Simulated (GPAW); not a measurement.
# CdS (Hawleyite) (F-43m) in GPAW: notebook, part 2 of 2

GPAW 26.7.0. The steps go on from the part before.

**4. Relaxation of cell and atoms, revPBE, target pressure -2 GPa, at which the enthalpy is minimised**

The input, run.py:

```python
from ase.filters import FrechetCellFilter
from ase.io import read, write
from ase.optimize import LBFGS
from ase.units import GPa
from gpaw import GPAW, PW

atoms = read('POSCAR')

calc = GPAW(mode=PW(600),
            xc='revPBE',
            kpts={'size': (8, 8, 8), 'gamma': True},
            occupations={'name': 'fermi-dirac', 'width': 0.05},
            nbands=18,
            convergence={'density': 1e-05, 'forces': 0.0001},
            maxiter=150,
            txt='gpaw.txt')
atoms.calc = calc
opt = LBFGS(FrechetCellFilter(atoms, scalar_pressure=-2 * GPa), trajectory='relax.traj', logfile='-')
done = opt.run(fmax=0.01, steps=100)
calc.write('gs.gpw')
write('result.traj', atoms)
print('Converged:', done)
print('Cell:', atoms.cell.cellpar().round(4))
print('Volume:', round(atoms.get_volume(), 4))
print(atoms.get_scaled_positions().round(5))
```

The input, POSCAR:

```
CdS
1.0
    0.0000000000      2.9165000000      2.9165000000
    2.9165000000      0.0000000000      2.9165000000
    2.9165000000      2.9165000000      0.0000000000
Cd S
1 1
Direct
    0.0000000000      0.0000000000      0.0000000000
    0.7500000000      0.7500000000      0.7500000000
```

Potentials or basis: the program's PAW data sets (release 1.2.1) made for this functional, pw.

The run is started by

```bash
OMP_NUM_THREADS=1 python run.py
```

gpaw.txt:

```text
__  _  _
 | _ |_)|_||  |
 |__||  | ||/\| - 26.7.0

Input parameters:
  mode=PW(ecut=600.0),
  convergence={'density': 1e-05, 'forces': 0.0001},
  kpts=MonkhorstPack(size=(8, 8, 8), gamma=True),
  maxiter=150,
  nbands=18,
  occupations=Occupations(name='fermi-dirac', width=0.05),
  xc=XC(name='revPBE')

Diagonalizing LCAO Hamiltonian
Converting LCAO to pw mode

                     S

       Cd

Atoms  # Å, Bohr magnetons
|   | symbol |        x |        y |        z |    initial magnetic moments |
|---|--------|----------|----------|----------|-----------------------------|
| 0 |     Cd | 0.000000 | 0.000000 | 0.000000 | ( 0.0000,  0.0000,  0.0000) |
| 1 |      S | 4.374750 | 4.374750 | 4.374750 | ( 0.0000,  0.0000,  0.0000) |

Unit cell  # Å
| periodic |        x |        y |        z |  lengths |    angles |
|----------|----------|----------|----------|----------|-----------|
|      yes | 0.000000 | 2.916500 | 2.916500 | 4.124554 | 60.000000 |
|      yes | 2.916500 | 0.000000 | 2.916500 | 4.124554 | 60.000000 |
|      yes | 2.916500 | 2.916500 | 0.000000 | 4.124554 | 60.000000 |

Number of symmetries: 24
Symmetry operations  # r_c * U_cc + t_c -> r_c
|    | kind |            matrix            |
|----|------|------------------------------|
|  0 |  E   |  1, 0, 0,  0, 1, 0,  0, 0, 1 |
|  1 |  σ   |  1, 0, 0,  0, 0, 1,  0, 1, 0 |
|  2 |  σ   |  1, 0,-1,  0, 1,-1,  0, 0,-1 |
|  3 |  C3  |  1, 0,-1,  0, 0,-1,  0, 1,-1 |
|  4 |  C3  |  1,-1, 0,  0,-1, 1,  0,-1, 0 |
|  5 |  σ   |  1,-1, 0,  0,-1, 0,  0,-1, 1 |
|  6 |  σ   |  0, 1, 0,  1, 0, 0,  0, 0, 1 |
|  7 |  C3  |  0, 1, 0,  0, 0, 1,  1, 0, 0 |
|  8 |  C2  |  0, 1,-1,  1, 0,-1,  0, 0,-1 |
[... 209 lines left out ...]
Stress tensor  # eV/Ang^3
|         x |         y |         z |
|-----------|-----------|-----------|
| -0.026491 |  0.000000 | -0.000000 |
|  0.000000 | -0.026491 |  0.000000 |
| -0.000000 |  0.000000 | -0.026491 |

Forces  # eV/Ang
|       x |        y |       z |
|---------|----------|---------|
[... 283 lines left out ...]
|  4 |  C3  |  1,-1, 0,  0,-1, 1,  0,-1, 0 |
|  5 |  σ   |  1,-1, 0,  0,-1, 0,  0,-1, 1 |
|  6 |  σ   |  0, 1, 0,  1, 0, 0,  0, 0, 1 |
|  7 |  C3  |  0, 1, 0,  0, 0, 1,  1, 0, 0 |
|  8 |  C2  |  0, 1,-1,  1, 0,-1,  0, 0,-1 |
[... 203 lines left out ...]
Gap: 1.038 eV
Transition (v -> c):
  (s=0, k=0, n=8, [0.00, 0.00, 0.00]) -> (s=0, k=0, n=9, [0.00, 0.00, 0.00])
No difference between direct/indirect transitions

Stress tensor  # eV/Ang^3
|         x |         y |        z |
|-----------|-----------|----------|
|  0.008858 | -0.000000 | 0.000000 |
| -0.000000 |  0.008858 | 0.000000 |
|  0.000000 |  0.000000 | 0.008858 |

Forces  # eV/Ang
|        x |        y |        z |
|----------|----------|----------|
| -0.00000 | -0.00000 |  0.00000 |  # Cd   0
|  0.00000 | -0.00000 | -0.00000 |  # S    1
[... 7 lines left out ...]
Atoms  # Å, Bohr magnetons
|   | symbol |         x |         y |         z |    initial magnetic moments |
|---|--------|-----------|-----------|-----------|-----------------------------|
| 0 |     Cd | -0.000000 | -0.000000 | -0.000000 | ( 0.0000,  0.0000,  0.0000) |
| 1 |      S |  4.547133 |  4.547133 |  4.547133 | ( 0.0000,  0.0000,  0.0000) |

Unit cell  # Å
| periodic |        x |        y |         z |  lengths |    angles |
|----------|----------|----------|-----------|----------|-----------|
|      yes | 0.000000 | 3.031422 |  3.031422 | 4.287078 | 60.000000 |
|      yes | 3.031422 | 0.000000 |  3.031422 | 4.287078 | 60.000000 |
|      yes | 3.031422 | 3.031422 | -0.000000 | 4.287078 | 60.000000 |

Number of symmetries: 24
Symmetry operations  # r_c * U_cc + t_c -> r_c
|    | kind |            matrix            |
|----|------|------------------------------|
|  0 |  E   |  1, 0, 0,  0, 1, 0,  0, 0, 1 |
|  1 |  σ   |  1, 0, 0,  0, 0, 1,  0, 1, 0 |
|  2 |  σ   |  1, 0,-1,  0, 1,-1,  0, 0,-1 |
|  3 |  C3  |  1, 0,-1,  0, 0,-1,  0, 1,-1 |
|  4 |  C3  |  1,-1, 0,  0,-1, 1,  0,-1, 0 |
|  5 |  σ   |  1,-1, 0,  0,-1, 0,  0,-1, 1 |
|  6 |  σ   |  0, 1, 0,  1, 0, 0,  0, 0, 1 |
|  7 |  C3  |  0, 1, 0,  0, 0, 1,  1, 0, 0 |
|  8 |  C2  |  0, 1,-1,  1, 0,-1,  0, 0,-1 |
[... 226 lines left out ...]
Atoms  # Å, Bohr magnetons
|   | symbol |         x |         y |         z |    initial magnetic moments |
|---|--------|-----------|-----------|-----------|-----------------------------|
| 0 |     Cd | -0.000000 | -0.000000 | -0.000000 | ( 0.0000,  0.0000,  0.0000) |
| 1 |      S |  4.549839 |  4.549839 |  4.549839 | ( 0.0000,  0.0000,  0.0000) |

Unit cell  # Å
| periodic |        x |         y |        z |  lengths |    angles |
|----------|----------|-----------|----------|----------|-----------|
|      yes | 0.000000 |  3.033226 | 3.033226 | 4.289630 | 60.000000 |
|      yes | 3.033226 | -0.000000 | 3.033226 | 4.289630 | 60.000000 |
|      yes | 3.033226 |  3.033226 | 0.000000 | 4.289630 | 60.000000 |

Number of symmetries: 24
Symmetry operations  # r_c * U_cc + t_c -> r_c
|    | kind |            matrix            |
|----|------|------------------------------|
|  0 |  E   |  1, 0, 0,  0, 1, 0,  0, 0, 1 |
|  1 |  σ   |  1, 0, 0,  0, 0, 1,  0, 1, 0 |
|  2 |  σ   |  1, 0,-1,  0, 1,-1,  0, 0,-1 |
|  3 |  C3  |  1, 0,-1,  0, 0,-1,  0, 1,-1 |
|  4 |  C3  |  1,-1, 0,  0,-1, 1,  0,-1, 0 |
|  5 |  σ   |  1,-1, 0,  0,-1, 0,  0,-1, 1 |
|  6 |  σ   |  0, 1, 0,  1, 0, 0,  0, 0, 1 |
|  7 |  C3  |  0, 1, 0,  0, 0, 1,  1, 0, 0 |
|  8 |  C2  |  0, 1,-1,  1, 0,-1,  0, 0,-1 |
[... 213 lines left out ...]
Forces  # eV/Ang
|        x |        y |        z |
|----------|----------|----------|
| -0.00000 | -0.00000 |  0.00000 |  # Cd   0
| -0.00000 | -0.00000 | -0.00000 |  # S    1

# Writing to gs.gpw (mode='')
```

stdout:

```text
Step          Energy          fmax
LBFGS:    0       -6.355563        0.966857
LBFGS:    1       -6.391873        0.773624
LBFGS:    2       -6.463326        0.099739
LBFGS:    3       -6.464883        0.012662
LBFGS:    4       -6.464927        0.000270
Converged: True
Cell: [ 4.2896  4.2896  4.2896 60.     60.     60.    ]
Volume: 55.8142
[[0.   0.   0.  ]
 [0.75 0.75 0.75]]
```

What came out:

| Property | Result |
| --- | --- |
| Free energy | -5.7682 eV |
| Relaxed volume | 27.91 Å³/atom |
| Relaxed cell | a = 4.290 Å, b = 4.290 Å, c = 4.290 Å, α = 60.00°, β = 60.00°, γ = 60.00° |
| Space group after relaxing (to 0.05 Å) | F-43m (No. 216) |
| Energy change on relaxing (the enthalpy is what falls) | -16.0 meV/atom |
| Ionic steps | 5 |
| Pressure after relaxing | -2.0 GPa |
| Band gap on the k mesh | 1.01 eV, direct |

The path:
```tsv
step	energy change (eV)	largest force (eV/Å)	pressure (GPa)	volume (Å³)
1	0.0000	0.0000	4.24	49.62
2	-0.0233	0.0000	2.89	50.65
3	-0.0401	0.0000	-1.42	55.03
4	-0.0332	0.0000	-1.93	55.71
5	-0.0320	0.0000	-2.00	55.81
```

Final structure:
```
CELL_PARAMETERS angstrom
0.00000 3.03323 3.03323
3.03323 0.00000 3.03323
3.03323 3.03323 0.00000
ATOMIC_POSITIONS crystal
Cd 0.00000 0.00000 0.00000
S 0.75000 0.75000 0.75000
```

Levels at points of the mesh, in eV from the valence-band top:
```tsv
k point	band 7	band 8	band 9	band 10	band 11	band 12
(0.00, 0.00, 0.00)	0.00	0.00	0.00	1.01	6.56	6.56
(0.50, 0.50, 0.00)	-3.43	-1.50	-1.50	3.87	4.22	8.92
(0.50, 0.50, 0.50)	-3.71	-0.60	-0.60	2.90	7.01	7.01
```

Caveat: the real-space grid changes only in steps as the cell moves. Zero-point motion and thermal expansion aren't in these numbers.

**5. Overview**

| level | potentials or basis | cell | optimizer | fmax | max steps | target pressure | gap on the mesh (eV) | pressure (GPa) | relaxed volume (Å³/atom) |
| --- | --- | --- | --- | --- | --- | --- | --- | --- | --- |
| PBEsol | PAW data sets generated in the run's folder for this functional, pw | relaxed | BFGS | 0.05 eV/Å | 40 | - | 1.00 | 0.0 | 24.61 |
| RPBE | the program's PAW data sets (release 1.2.1) made for this functional, pw | relaxed | FIRE | 0.05 eV/Å | 60 | - | 1.11 | -0.3 | 27.14 |
| revPBE | the program's PAW data sets (release 1.2.1) made for this functional, pw | relaxed to -2 GPa | LBFGS | 0.01 eV/Å | 100 | -2 GPa | 1.01 | -2.0 | - |

Alike in all rows: task relaxation of cell and atoms; no spin polarisation; k mesh 8 × 8 × 8; cutoff (eV) 600; smearing fermi-dirac 0.05 eV.

Caveats: the real-space grid changes only in steps as the cell moves.

Absolute energies hang on the potentials; compare differences alone.
